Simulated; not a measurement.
Geometry optimisation: input, command and trajectory.

```yaml
crystal:
  lattice:
    - [-2.862766003, 2.862766003, 4.9621375774]
    - [2.862766003, -2.862766003, 4.9621375774]
    - [2.862766003, 2.862766003, -4.9621375774]
  atoms:
    - { symbol: Zn, position: [0.0, 0.0, 0.0] }
    - { symbol: Zn, position: [0.75, 0.25, 0.5] }
    - { symbol: Cl, position: [0.375, 0.3442975778, 0.4692975778] }
    - { symbol: Cl, position: [0.6557024222, 0.125, 0.0307024222] }
    - { symbol: Cl, position: [0.875, 0.9057024222, 0.5307024222] }
    - { symbol: Cl, position: [0.0942975778, 0.625, -0.0307024222] }
basis:
  ecutwfc: 420
kpoints:
  mp_grid: { grid: [6, 6, 6] }
hamiltonian:
  xc: pbe
scf:
  occupations: { method: gaussian, width: 0.02 }
output:
  forces: true
  stress: true
  eigenvalues: true
  write_density: true
  write_potential: true
  elf: true
  volumetric_format: npy
relax:
  adjacent_minimum: "off"
  f_tol: 0.01
  max_steps: 30
  cell: { stress_tol: 0.1, fix: [volume] }
```

```bash
dft run input.yaml --threads 1 --pin off --max-ram 2560MiB --backend cpu --events-out ev --progress --plain --runs-dir out
```

Computed with DFT PBE, scalar-relativistic, plane waves, PAW.

The volume is held at 0.94 times that of the relaxed cell.

Of 7 frames 6 are shown, positions in Å and forces in eV/Å; the SCF threshold varies from step to step. Steps run on the plane waves of an earlier cell, with a Pulay correction in the pressure. The basis is chosen afresh for the last frame, the zero of the energies, and at times for earlier ones too; energy and pressure step there, also at an unchanged geometry.

```xyz
6
Lattice="-2.8628 2.8628 4.9621 2.8628 -2.8628 4.9621 2.8628 2.8628 -4.9621" Properties=species:S:1:pos:R:3:forces:R:3 pbc="T T T" step=1 free_energy_over_end_meV_per_atom=2.97 pressure_GPa=1.59
Zn    0.0000    0.0000    0.0000    0.0000    0.0000    0.0000
Zn    0.0000    2.8628    2.4811    0.0000    0.0000    0.0000
Cl    1.2556    1.4314    1.2405    0.2134    0.0000    0.0000
Cl   -1.4314    1.6072    3.7216    0.0000   -0.2134    0.0000
Cl    1.6072    1.4314    6.2027   -0.2134    0.0000    0.0000
Cl    1.4314   -1.6072    3.7216    0.0000    0.2134    0.0000
6
Lattice="-2.8589 2.8589 4.9756 2.8589 -2.8589 4.9756 2.8589 2.8589 -4.9756" Properties=species:S:1:pos:R:3:forces:R:3 pbc="T T T" step=2 free_energy_over_end_meV_per_atom=0.83 pressure_GPa=1.04
Zn    0.0000    0.0000    0.0000    0.0000    0.0000    0.0000
Zn    0.0000    2.8589    2.4878    0.0000    0.0000    0.0000
Cl    1.2747    1.4294    1.2439    0.0969    0.0000    0.0000
Cl   -1.4294    1.5842    3.7317    0.0000   -0.0969    0.0000
Cl    1.5842    1.4294    6.2195   -0.0969    0.0000    0.0000
Cl    1.4294   -1.5842    3.7317    0.0000    0.0969    0.0000
6
Lattice="-2.8522 2.8522 4.9991 2.8522 -2.8522 4.9991 2.8522 2.8522 -4.9991" Properties=species:S:1:pos:R:3:forces:R:3 pbc="T T T" step=3 free_energy_over_end_meV_per_atom=0.17 pressure_GPa=0.57
Zn    0.0000    0.0000    0.0000    0.0000    0.0000    0.0000
Zn    0.0000    2.8522    2.4995    0.0000    0.0000    0.0000
Cl    1.2904    1.4261    1.2498   -0.0019    0.0000    0.0000
Cl   -1.4261    1.5618    3.7493    0.0000    0.0019    0.0000
Cl    1.5618    1.4261    6.2488    0.0019    0.0000    0.0000
Cl    1.4261   -1.5618    3.7493    0.0000   -0.0019    0.0000
6
Lattice="-2.8485 2.8485 5.0118 2.8485 -2.8485 5.0118 2.8485 2.8485 -5.0118" Properties=species:S:1:pos:R:3:forces:R:3 pbc="T T T" step=4 free_energy_over_end_meV_per_atom=0.12 pressure_GPa=0.53
Zn    0.0000    0.0000    0.0000    0.0000    0.0000    0.0000
Zn    0.0000    2.8485    2.5059    0.0000    0.0000    0.0000
Cl    1.2906    1.4243    1.2530   -0.0074    0.0000    0.0000
Cl   -1.4243    1.5580    3.7589    0.0000    0.0074    0.0000
Cl    1.5580    1.4243    6.2648    0.0074    0.0000    0.0000
Cl    1.4243   -1.5580    3.7589    0.0000   -0.0074    0.0000
6
Lattice="-2.8318 2.8318 5.0711 2.8318 -2.8318 5.0711 2.8318 2.8318 -5.0711" Properties=species:S:1:pos:R:3:forces:R:3 pbc="T T T" step=5 free_energy_over_end_meV_per_atom=0.01 pressure_GPa=0.46
Zn    0.0000    0.0000    0.0000    0.0000    0.0000    0.0000
Zn    0.0000    2.8318    2.5356    0.0000    0.0000    0.0000
Cl    1.2873    1.4159    1.2678   -0.0106    0.0000    0.0000
Cl   -1.4159    1.5446    3.8034    0.0000    0.0106    0.0000
Cl    1.5446    1.4159    6.3389    0.0106    0.0000    0.0000
Cl    1.4159   -1.5446    3.8034    0.0000   -0.0106    0.0000
6
Lattice="-2.8306 2.8306 5.0755 2.8306 -2.8306 5.0755 2.8306 2.8306 -5.0755" Properties=species:S:1:pos:R:3:forces:R:3 pbc="T T T" step=7 free_energy_over_end_meV_per_atom=0.00 pressure_GPa=0.49
Zn    0.0000    0.0000    0.0000    0.0000    0.0000    0.0000
Zn    0.0000    2.8306    2.5378    0.0000    0.0000    0.0000
Cl    1.2857    1.4153    1.2689   -0.0033    0.0000    0.0000
Cl   -1.4153    1.5449    3.8067    0.0000    0.0033    0.0000
Cl    1.5449    1.4153    6.3444    0.0033    0.0000    0.0000
Cl    1.4153   -1.5449    3.8067    0.0000   -0.0033    0.0000
```

Timing: the PBE fixed-volume relaxation behind this (6 atoms in its input) took 2.4 min of wall time on one thread (processor not recorded). The program was a development build.
